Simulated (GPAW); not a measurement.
The system is MnPt3.

```
CELL_PARAMETERS angstrom
3.90000 0.00000 0.00000
0.00000 3.90000 0.00000
0.00000 0.00000 3.90000
ATOMIC_POSITIONS crystal
Pt 0.50000 0.50000 0.00000
Pt 0.50000 0.00000 0.50000
Pt 0.00000 0.50000 0.50000
Mn 0.00000 0.00000 0.00000
```

```yaml
Program: GPAW 26.7.0
Task: relaxation of cell and atoms
Functional: PBEsol
Dispersion: D3(BJ)
Potentials_or_basis: PAW data sets generated in the run's folder for this functional
Cutoff: 600 eV
Basis: pw
k_mesh: 5 × 5 × 5
Occupations: fermi-dirac, width 0.05 eV
Spin: collinear spin, ferromagnetic start
Starting_moments: "[0.0, 0.0, 0.0, 4.0] μB"
```

At the start: pressure -11.2 GPa; volume 14.83 Å³/atom.

How do energy, volume and symmetry change on relaxing?

Over 4 steps the energy falls by 26.2 meV/atom and the volume is 14.14 Å³/atom (-4.7 %); space group Pm-3m (No. 221, to 0.05 Å); moment 4.02 μB per cell.

The path:
```csv
step,energy change (eV),largest force (eV/Å),pressure (GPa),volume (Å³)
1,0.0000,0.0000,-11.20,59.32
2,-0.0415,0.0000,-8.92,58.66
3,-0.1040,0.0000,1.11,56.29
4,-0.1047,0.0000,-0.08,56.54
```

Final structure:
```cif
data_structure
_symmetry_space_group_name_H-M 'P 1'
_symmetry_Int_Tables_number 1
_cell_length_a 3.8381
_cell_length_b 3.8381
_cell_length_c 3.8381
_cell_angle_alpha 90.000
_cell_angle_beta 90.000
_cell_angle_gamma 90.000
_cell_volume 56.54
loop_
_atom_site_label
_atom_site_type_symbol
_atom_site_fract_x
_atom_site_fract_y
_atom_site_fract_z
_atom_site_occupancy
Pt1 Pt 0.50000 0.50000 0.00000 1
Pt2 Pt 0.50000 0.00000 0.50000 1
Pt3 Pt 0.00000 0.50000 0.50000 1
Mn1 Mn 0.00000 0.00000 0.00000 1
```

Caveat: each step starts from the last one's moments, so a moment once lost doesn't come back; the real-space grid changes only in steps as the cell moves; pairwise dispersion overbinds metals, which lowers pressure and volume.

Timing: the PBEsol+D3(BJ) cell relaxation behind this (4 atoms in its input) took 3.6 min (wall time) on one thread of Intel Xeon Platinum 8488C (Sapphire Rapids). The host was shared with other jobs.
